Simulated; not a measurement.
# HfSiO4: C on a Hf site

All numbers are calculated (PBE, no spin polarisation, no spin-orbit coupling; PAW set soft_2, 420 eV, k-mesh 2×2×2), not measured.

The relaxed host crystal (Kohn–Sham gap 5.31 eV):

```
CELL_PARAMETERS angstrom
-3.32245 3.32245 3.00747
3.32245 -3.32245 3.00747
3.32245 3.32245 -3.00747
ATOMIC_POSITIONS crystal
Hf 0.00000 0.00000 0.00000
Hf 0.75000 0.25000 0.50000
Si 0.25000 0.75000 0.50000
Si 0.50000 0.50000 0.00000
O 0.13473 0.31894 0.81579
O 0.06894 0.75315 0.68421
O 0.06894 0.38473 0.31579
O 0.50315 0.31894 0.18421
O 0.68106 0.49685 0.81579
O 0.61527 0.93106 0.68421
O 0.24685 0.93106 0.31579
O 0.68106 0.86527 0.18421
```

Supercell of 36 atoms, rows of the matrix [[0,-1,-1],[1,0,1],[-2,-1,0]] times the cell vectors; C on a Hf site at (0.000, 0.000, 0.000) in fractions of the cell above. Atoms are relaxed at the host's cell. The cell loses 1 of its 6 Hf, so this is a heavily doped crystal.

Distances from the C atom (Å), by shell of the perfect crystal:

```
shell  perfect crystal  relaxed, charge 0
  4 O             2.14               2.15
  4 O             2.28               2.38
 2 Si             3.01               2.98
```

| charge | gap of the cell on the mesh (eV) | carriers |
| --- | --- | --- |
| 0 | 0.00 | in a band of the host or near its edge |

On this mesh the host's own supercell has a gap of 5.32 eV.

At charge 0 a carrier lies in a band of the host or at its edge (levels aligned by the semicore states), so it isn't shown to be bound to the defect (semilocal functionals spread carriers too far and can miss a bound one), and no level is taken from that state.

No formation energy is given, since the neutral cell holds a carrier in a band.

Caveats: semilocal functionals make gaps too small, which shifts levels too; small supercell, so energies and levels can be off by tenths of an eV; the atoms kept the symmetry of the start, so a distorted state could lie lower; C is far smaller than the atom it replaces and is held at the site's centre by symmetry, which is probably a saddle, so distances and energy may not be the defect's.

Run times: 5 of the runs behind this (inputs of 12 to 36 atoms) took 2.7 to 26 s of wall time each (median 8.1 s), on 8 threads of Arm Neoverse V2. Among them: PBE single point (36 atoms), 2.7 s; PBE cell relaxation (2 runs, 12 atoms), 4.9 to 10 s each; PBE relaxation (36 atoms), 26 s. Launch command: `dft run input.yaml --threads 8 --pin off --max-ram 16384MiB --backend cpu --events-out ev --progress --plain --runs-dir out`. This isn't a like-for-like benchmark. The machines were shared with other jobs. The program was a development build.
